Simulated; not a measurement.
Sr2NiWO6:

```
CELL_PARAMETERS angstrom
-2.77855 2.77855 3.95655
2.77855 -2.77855 3.95655
2.77855 2.77855 -3.95655
ATOMIC_POSITIONS crystal
W 0.50000 0.50000 0.00000
Sr 0.25000 0.75000 0.50000
Sr 0.75000 0.25000 0.50000
Ni 0.00000 0.00000 0.00000
O 0.74500 0.74500 0.00000
O 0.25500 0.25500 0.00000
O 0.71100 0.22700 0.93800
O 0.77300 0.71100 0.48400
O 0.28900 0.77300 0.06200
O 0.22700 0.28900 0.51600
```

Alike in all runs: program unnamed; functional PBEsol; potentials or basis built-in PAW; cutoff 420 eV (not typed: the program's choice for these potentials); k mesh 7 × 7 × 7; occupations fermi-dirac, width 0.05 eV.

Starts and where they ended:

```csv
start,free energy over the lowest (meV/atom),net moment (μB),site or absolute moments (μB),gap
"collinear spin, random start of up to 0.96 μB",0.0,-2.00,W -0.02; Sr +0.00; Ni -1.56; O -0.06,0.84 eV
"collinear spin, ferromagnetic start of up to 1 μB",0.0,2.00,W +0.02; Sr -0.00; Ni +1.56; O +0.06,0.84 eV
"collinear spin, ferromagnetic start of up to 2.5 μB",0.0,2.00,W +0.02; Sr -0.00; Ni +1.56; O +0.06,0.84 eV
no spin polarisation,58.2,-,-,none (metal or under the smearing width)
```

Allowing spin polarisation gains 58 meV/atom. A still lower state may exist.

Caveats: odd divisions of the mesh miss points on the zone boundary, where band edges often lie, so the gap on the mesh can be too wide (some runs); spin-orbit coupling is left out, which moves the levels of the heavy elements (some runs); a cell with one magnetic atom can't hold antiferromagnetic order, which such compounds often take (some runs); semilocal functionals often make such compounds metallic where correlation or magnetic order opens a gap, which also shifts bond lengths (some runs).

Timing: 4 timed runs behind this (PBEsol single point; inputs of 10 atoms) took 8 to 23 s of wall time each, on 4 threads of Arm Neoverse V1. Launch command: `dft run input.yaml --threads 4 --pin off --max-ram 11264MiB --backend cpu --events-out ev --progress --plain --runs-dir out`. The hosts were shared, so the times are rough. The program was a development build.
